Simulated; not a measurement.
**BaSn2: pressure against volume, fitted**

```xyz
3
Lattice="4.6520 0.0000 0.0000 -2.3260 4.0288 0.0000 0.0000 0.0000 5.5460" Properties=species:S:1:pos:R:3 pbc="T T T"
Ba    0.0000    0.0000    2.7730
Sn    2.3260    1.3429    4.9744
Sn    0.0000    2.6858    0.5716
```

Atom numbers follow the list: Ba1, Sn2, Sn3.

Structure: COD 8102994, as refined from experiment and not relaxed.

No spin–orbit coupling, which matters for the heavy atoms here.

All numbers below come from DFT, LDA, all-electron LAPW, scalar-relativistic.

Sampling and basis: a Γ-centred 8×8×6 k mesh, Fermi–Dirac smearing of 0.08 eV, basis error target 0.5 meV/atom, no spin polarisation.

The cell is scaled evenly. Fractional coordinates are held (clamped ions).

```csv
V (Å³/atom),P (GPa)
33.261,0.17
33.954,-0.69
34.301,-1.08
34.647,-1.45
34.994,-1.79
35.340,-2.12
36.033,-2.72
36.726,-3.26
```

Question: Fit a third-order Birch–Murnaghan curve to the pressures.

Answer: P = (3B0/2)(y^(7/2) − y^(5/2))[1 + (3/4)(B0′ − 4)(y − 1)] with y = (V0/V)^(2/3) fits within 0.01 GPa for V0 = 33.391 Å³/atom, B0 = 42.7 GPa and B0′ = 4.66.

Question: Predict the pressure at the withheld volume, 32.568 Å³/atom.

Answer: There y = 1.0168, so the fit gives 1.13 GPa; the run gave 1.13 GPa.

Cost: 9 timed runs behind this (inputs of 3 atoms) needed 60 s to 1.9 min of wall time each (median 74 s), on one thread of Arm Neoverse V1 or Arm Neoverse V2. Launch command: `dft run input.yaml --threads 1 --pin off --max-ram 4096MiB --backend cpu --events-out ev --progress --plain --runs-dir out`. The hosts were shared with other jobs. The program was a development build.
